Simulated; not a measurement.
Runs of the program on LiBr. The structure is cubic, space group Fm-3m (No. 225). Conventional cell: a = 5.501 Å, b = 5.501 Å, c = 5.501 Å, α = 90.00°, β = 90.00°, γ = 90.00°. Around Br (site symmetry m-3m) lie 6 Li at 2.75 Å. Li (site symmetry m-3m) is surrounded by 6 Br at 2.75 Å.

```tsv
task	level	potentials or basis	spin	cell	k mesh	cutoff (eV)	smearing	atoms under strain	other keys	gap on the mesh (eV)	pressure (GPa)
single point	PBE	built-in PAW	off	atoms moved at random, drawn with an rms of 0.05 Å	8 × 8 × 8	420	fermi-dirac 0.05 eV	-	-	4.93	0.3
single point	PBE	built-in PAW	off	as given	8 × 8 × 8	420	fermi-dirac 0.05 eV	-	-	4.94	0.1
density of states	SVWN5	SPMS NC	off	volume scaled by 0.88	8 × 8 × 8	707	fermi-dirac 0.1 eV	-	scf.convergence.dr2_threshold = 1e-06	5.28	1.2
relaxation of cell and atoms	revPBE	SPMS NC	off	relaxed	8 × 8 × 8	707	fermi-dirac 0.1 eV	-	-	4.88	0.0
elastic constants	BPBE	built-in PAW	SOC, no magnetisation	volume scaled by 1.04	6 × 6 × 6	420	fixed	clamped	-	(b)	(a)
```

**Question.** Fill in the values left out.

**Answer.** (a) -0.3; (b) 4.66.

Caveats: the potentials were made for another functional, which shifts forces and pressure (some runs); the thresholds are loose for stress (some runs); the plane-wave basis is chosen anew once the cell has moved, so the energies of steps on either side of that aren't comparable (some runs); the PAW data sets come from PBE, with cores solved anew for the run's functional, which leaves a small shift of forces and pressure (some runs).

A k mesh can miss the band edges, and rows without SOC leave out spin-orbit coupling on Br.

Timing: 5 timed runs behind this (inputs of 2 atoms) took 2.1 to 13 s of wall time each (median 5.9 s), on one thread of Arm Neoverse V2 or Intel Xeon at 2.3 GHz. Of these: PBE single point (2 runs), 2.1 to 9.8 s each; revPBE cell relaxation, 5.9 s; BPBE elastic-constant run with spin-orbit coupling, 13 s. This isn't a like-for-like benchmark. The hosts were shared, and the program was a development build.
